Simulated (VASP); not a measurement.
# InAs: core levels, initial state, 5 variants

InAs, F-43m (no. 216), 2 atoms in the cell. PBE, core levels, initial state; PAW potentials In_d, As (PBE set).

| Cell | Core level of As (eV) | Core level of In (eV) | Time (s) |
|---|---|---|---|
| as given | 34.80 | 428.12 | 16 |
| last atom moved along z (Å) = 0.01 | 34.80 | 428.12 | 38 |
| last atom moved along z (Å) = 0.02 | 34.81 | 428.13 | 36 |
| last atom moved along z (Å) = 0.05 | 34.80 | 428.12 | 37 |
| last atom moved along z (Å) = 0.1 | 34.81 | 428.14 | 34 |

Limits: rows 1, 2, 3: levels are depths of In 3d, As 3d below the Fermi level; rows 4, 5: levels are depths of In 3d, As 3d below the valence top.

## Input of the first row

INCAR:
```
ALGO     = Normal         # electronic algorithm
EDIFF    = 1E-7           # SCF threshold, eV
ENCUT    = 400            # plane-wave cutoff, eV
GGA      = PE             # functional
ICORELEVEL= 1            
ISMEAR   = 0              # smearing method
KPAR     = 2            
LASPH    = True           # aspherical terms in the spheres
LCHARG   = False          # write CHGCAR
LREAL    = False          # projectors in reciprocal space
LWAVE    = False          # write WAVECAR
NELM     = 120            # most SCF steps
PREC     = Accurate       # precision mode
SIGMA    = 0.02           # smearing width, eV
```

KPOINTS:
```
k-points
0
Gamma
  7 7 7
```

POSCAR:
```
InAs
1.0
    0.0000000000      3.0180000000      3.0180000000
    3.0180000000      0.0000000000      3.0180000000
    3.0180000000      3.0180000000      0.0000000000
In As
1 1
Direct
    0.0000000000      0.0000000000      0.0000000000
    0.7500000000      0.7500000000      0.7500000000
```

Commands:
```
cat potpaw_PBE.64/In_d/POTCAR potpaw_PBE.64/As/POTCAR > POTCAR
mpirun -np 2 vasp_std > vasp.out
```

VASP 6.6.1 took 16 s on 2 cores (AMD EPYC 7R43 (Zen 3)), a shared host.
